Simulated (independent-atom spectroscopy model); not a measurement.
# Simulated characterisation of SmGa₂

Density 7.406 g/cm³ (from a cell in the Crystallography Open Database); formula mass 290 g/mol; mass fractions Sm 51.9 %, Ga 48.1 %.

**X-ray fluorescence.** Calculated with the Sherman equation for a thick sample under monochromatic light: primary fluorescence only, ideal detector. Only a fixed set of main lines is modelled (Kα, Kβ; from Sc Lℓ, Lη, Lα, Lβ1-4,6,15, Lγ1-3; from Gd Mα and Mβ, which are rough), and Siegbahn partners within 80 eV are merged at their weighted mean. Lines under 1 keV or 0.3 % are left out.

Conditions: 17.479 keV photons, incidence 90°, take-off 30° from the surface.

```tsv
energy (keV)	assignment	relative intensity	depth (μm)
4.993	Sm Lℓ	0.36	2.2
5.633	Sm Lα1,2	11.8	2.9
6.196	Sm Lβ4	1.6	3.5
6.206	Sm Lβ1	8.9	3.6
6.317	Sm Lβ3	2.5	3.7
6.587	Sm Lβ2,15	2.8	4.1
7.183	Sm Lγ1	1.1	2.6
7.482	Sm Lγ2,3	0.61	2.3
9.243	Ga Kα1,2	100.0	3.3
10.263	Ga Kβ1,3	17.6	4.1
```

The depth is the 1/e sampling depth of each line in this geometry.

**Electron mean free paths.** Computed with TPP-2M (inelastic) and free-atom Dirac partial waves (elastic, transport); the effective attenuation length for overlayers is L = λ(1 − 0.738 ω) with albedo ω = λ/(λ + λ_tr). The TPP-2M gap parameter is set to 0, which shortens the paths if the solid is an insulator. Both formulas are extrapolated above 2 keV.

TPP-2M valence count per formula unit: 15; free-electron plasmon energy 17.8 eV.

```
energy (eV)  inelastic λ (nm)  elastic (nm)  transport (nm)  albedo  attenuation length (nm)
        500              1.22         0.669            2.37   0.339                    0.911
       1200              2.30          1.06            5.94   0.279                     1.83
       2000              3.43          1.40            11.2   0.234                     2.84
       4230              6.29          2.17            31.8   0.165                     5.52
       5000              7.22          2.40            40.3   0.152                     6.41
       7660              10.3          3.14            76.4   0.119                     9.40
       8000              10.7          3.23            81.6   0.116                     9.77
      10000              12.9          3.72             114   0.102                     11.9
```

**Photon attenuation.** Computed as the mass-weighted sum of elemental attenuation coefficients from the Elam tables.

```csv
hν (keV),μ/ρ (cm²/g),half-value layer (mm),photo (%),coherent (%),incoherent (%)
1.7,4041,0.000232,99.8,0.2,0.0
5,283.1,0.00331,98.4,1.6,0.0
30,13.25,0.0706,94.2,5.0,0.8
40,6.055,0.155,91.1,7.0,1.9
70.1,4.420,0.212,93.4,3.9,2.6
200,0.3473,2.69,63.4,7.8,28.9
245,0.2381,3.93,52.5,7.8,39.7
300,0.1731,5.41,41.4,7.3,51.3
356,0.1382,6.77,32.8,6.6,60.6
661.7,0.07796,12.0,12.5,3.5,84.0
```
